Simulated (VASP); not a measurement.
Write the native input for VASP 6.6.1 that does the following.

* Task: relaxation of cell and atoms
* Functional: PBE
* Potentials or basis: VASP PAW PBE potentials, release 64 (Si, C)
* Cutoff: 600 eV
* k mesh: 10 × 10 × 10
* Occupations: fermi-dirac, width 0.05 eV
* Spin: no spin polarisation
* Further INCAR settings: ALGO = Fast; EDIFF = 1e-06; IBRION = 2; EDIFFG = -0.005; NSW = 60; ISIF = 3

The structure of SiC (Moissanite 3C) lies in POSCAR:

```
SiC
1.0
    0.0000000000      2.1790000000      2.1790000000
    2.1790000000      0.0000000000      2.1790000000
    2.1790000000      2.1790000000      0.0000000000
Si C
1 1
Direct
    0.0000000000      0.0000000000      0.0000000000
    0.7500000000      0.7500000000      0.7500000000
```

One way to write it, as run:

INCAR

```
SYSTEM = SiC
PREC = Accurate
ENCUT = 600
EDIFF = 1E-6
ISMEAR = -1
SIGMA = 0.05
LREAL = .False.
LASPH = .True.
NELM = 100
ALGO = Fast
ISIF = 3
LWAVE = .False.
LCHARG = .False.
GGA = PE
IBRION = 2
NSW = 60
EDIFFG = -0.005
PSTRESS = 0
```

KPOINTS

```
Automatic mesh
0
Gamma
  10 10 10
  0 0 0
```

Potentials or basis: VASP PAW PBE potentials, release 64 (Si, C).

Run with:

```bash
$ cat potpaw_PBE.64/Si/POTCAR potpaw_PBE.64/C/POTCAR > POTCAR
$ mpirun -np 1 vasp_std > vasp.out
```

Results of the run:

```json
{"Relaxed volume": "10.49 Å³/atom", "Relaxed cell": "a = 3.096 Å, b = 3.096 Å, c = 3.096 Å, α = 60.00°, β = 60.00°, γ = 60.00°", "Space group after relaxing (to 0.05 Å)": "F-43m (No. 216)", "Energy gained by relaxing": "1.4 meV/atom", "Ionic steps": "3", "Pressure after relaxing": "0.0 GPa", "Band gap on the k mesh": "1.37 eV, indirect (least direct gap 4.53 eV)"}
```

Wall time 15 s on 1 thread of Intel(R) Xeon(R) 6975P-C (Granite Rapids), with other jobs on the host, peak memory 0.14 GiB.
